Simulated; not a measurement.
LiVO2: the effect of functional

LiVO2:

```
V O Li
1.0
     1.41865    0.81906    4.92447
    -1.41865    0.81906    4.92447
     0.00000   -1.63812    4.92447
V O Li
1 2 1
Direct
  0.50000 0.50000 0.50000
  0.75820 0.75820 0.75820
  0.24180 0.24180 0.24180
  0.00000 0.00000 0.00000
```

Alike in all runs:

```yaml
Program: an electronic-structure code
Task: band structure
Potentials_or_basis: all-electron LAPW, scalar-relativistic
Basis_error_allowed: 0.002 eV/atom
k_mesh: 11 × 11 × 11
Occupations: fermi-dirac, width 0.05 eV
Spin: collinear spin, ferromagnetic start
Starting_moments: "[2.0, 0.0, 0.0, 0.0] μB"
```

One run gave: pressure 11.3 GPa; moment 2.00 μB; largest force 0.87 eV/Å. Which functional did it use?
A. LDA
B. PBEsol
C. r2SCAN

C.

| functional | cutoff | pressure (GPa) | moment (μB) | largest force (eV/Å) |
| --- | --- | --- | --- | --- |
| PBEsol | 375 eV (chosen from the basis error) | -1.1 | 0.00 | 1.15 |
| LDA | 374 eV (chosen from the basis error) | -7.7 | 0.00 | 0.89 |
| r2SCAN | 374 eV (chosen from the basis error) | 11.3 | 2.00 | 0.87 |

Caveats: the starting moments weren't kept (some runs); forces of over 1 eV/Å show positions far from the minimum, so gaps and moduli don't describe the material at rest (some runs).

Wall time of the runs with 4 atoms in the input: r2SCAN band structure, 59 s; LDA band structure, 84 s; PBEsol band structure, 1.9 min. They ran on 4 threads of Arm Neoverse V2. This isn't a like-for-like benchmark. The hosts were shared, so the times are rough. The program was a development build.
